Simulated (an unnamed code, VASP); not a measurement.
**One calculation of H8N2O, two programs**

```xyz
44
Lattice="8.8243 0.0000 0.0000 0.0000 4.4435 0.0000 0.0000 0.0000 8.7588" Properties=species:S:1:pos:R:3 pbc="T T T"
H     7.5312    1.1109    2.6304
H     7.3331    2.4451    4.3650
H     5.1845    2.5124    3.2376
H     5.0162    1.1109    5.1183
H     5.1845    4.1528    3.2376
H     7.3331    4.2202    4.3650
H     6.0167    1.1109    1.4990
H     0.1723    1.1109    3.7330
H     3.1191    1.1109    1.7490
H     1.6046    1.1109    2.8804
H     0.7724    2.5124    1.1418
H     2.9210    2.4451    0.0144
H     0.6040    1.1109    8.0199
H     4.5845    1.1109    0.6464
H     2.9210    4.2202    0.0144
H     0.7724    4.1528    1.1418
H     1.2931    3.3326    6.1284
H     1.4912    1.9984    4.3938
H     3.6398    1.9311    5.5212
H     8.6520    3.3326    5.0258
H     1.4912    0.2233    4.3938
H     3.6398    0.2907    5.5212
H     3.8081    3.3326    3.6405
H     2.8076    3.3326    7.2598
H     5.7052    3.3326    7.0098
H     5.9033    0.2233    8.7444
H     8.2203    3.3326    0.7389
H     7.2197    3.3326    5.8784
H     5.9033    1.9984    8.7444
H     4.2398    3.3326    8.1124
H     8.0519    0.2907    7.6170
H     8.0519    1.9311    7.6170
N     5.6154    1.1109    0.5446
N     1.2033    1.1109    3.8348
N     3.2089    3.3326    8.2142
N     7.6210    3.3326    4.9240
N     4.2180    1.1109    5.7601
N     8.6302    1.1109    7.3781
N     4.6063    3.3326    2.9987
N     0.1941    3.3326    1.3807
O     6.9985    1.1109    3.4498
O     2.5863    1.1109    0.9296
O     1.8259    3.3326    5.3090
O     6.2380    3.3326    7.8292
```

Alike in both runs: task electric field gradients; functional r2SCAN; k mesh 3 × 5 × 3; occupations fermi-dirac, width 0.02 eV; no spin polarisation.

|  | VASP | unnamed code |
| --- | --- | --- |
| version | VASP 6.6.1 | unnamed code |
| potentials or method | VASP PAW PBE potentials, release 64 (H, N, O) | plane-wave PAW, scalar-relativistic |
| plane-wave cutoff (eV) | 520 | 500 |
| valence electrons in the cell | 96 | 96 |

|  | VASP | unnamed code | unnamed code less VASP |
| --- | --- | --- | --- |
| gap on the k mesh at the Fermi level (eV) | 4.37 | 4.38 | +0.001 |
| pressure (GPa) | -3.5 | -3.6 | -0.05 |
| largest component of the traceless stress (GPa) | 0.92 | 0.86 | -0.060 |
| rms of the force components (eV/Å) | 0.222 | 0.271 | +0.0490 |
| Vzz of the field gradient on the site that differs most (V/Å²) | -77.8 | -80.4 | -2.59 |

Atom by atom the forces differ by 0.057 eV/Å (rms over components).

Caveats: the PAW data sets were made with another functional, which shifts forces and pressure a little (VASP); an odd mesh through Γ misses points on the zone boundary, where band edges often lie. r2SCAN opens gaps a little over a GGA but as a rule still falls short of measured ones.

Time and hardware:

|  | VASP | unnamed code |
| --- | --- | --- |
| wall time | not given | 56 s |
| run on | 1 core | 1 thread |
| processor | Intel Xeon Platinum 8259CL (Skylake/Cascade Lake) | Intel Xeon Platinum 8375C (Ice Lake) |
| launch command | `mpirun -np 1 vasp_std > vasp.out` | `dft run input.yaml --threads 1 --pin off --max-ram 2560MiB --backend cpu --events-out ev --progress --plain --runs-dir out` |

Each run was timed once on a shared host, so it is rough. A time includes anything else that the run computed. The unnamed code was a development build.
